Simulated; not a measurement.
**LaSb: the effect of functional**

The system is LaSb.

```xyz
2
Lattice="0.0000 3.2232 3.2232 3.2232 0.0000 3.2232 3.2232 3.2232 0.0000" Properties=species:S:1:pos:R:3 pbc="T T T"
La    0.0000    0.0000    0.0000
Sb    3.2232    3.2232    3.2232
```

The cell isn't the ideal one: volume scaled by 0.98.

Alike in all runs:

```yaml
Program: an electronic-structure code
Task: single point
Potentials_or_basis: built-in PAW
k_mesh: 7 × 7 × 7
Occupations: fermi-dirac, width 0.05 eV
Spin: no spin polarisation
```

Task: One run gave: pressure -1.2 GPa. Which functional did it use?
A. r2SCAN
B. PBEsol
C. LDA

Result: C.

```tsv
functional	cutoff	pressure (GPa)
LDA	420 eV (not typed: the program's choice for these potentials)	-1.2
PBEsol	420 eV (not typed: the program's choice for these potentials)	0.2
r2SCAN	500 eV (not typed: the program's choice for these potentials)	3.3
```

Caveats: the PAW data sets come from PBE, with cores solved anew for the run's functional, which leaves a small shift of forces and pressure; the magnetic or orbital state may not be the lowest (some runs).

Wall times with 2 atoms in the input: PBEsol single point, 0.67 s; LDA single point, 0.69 s; r2SCAN single point, 1.9 s. They ran on 2 threads of Intel Xeon 6975P-C (Granite Rapids). This isn't a like-for-like benchmark. The hosts were shared with other jobs. The program was a development build.
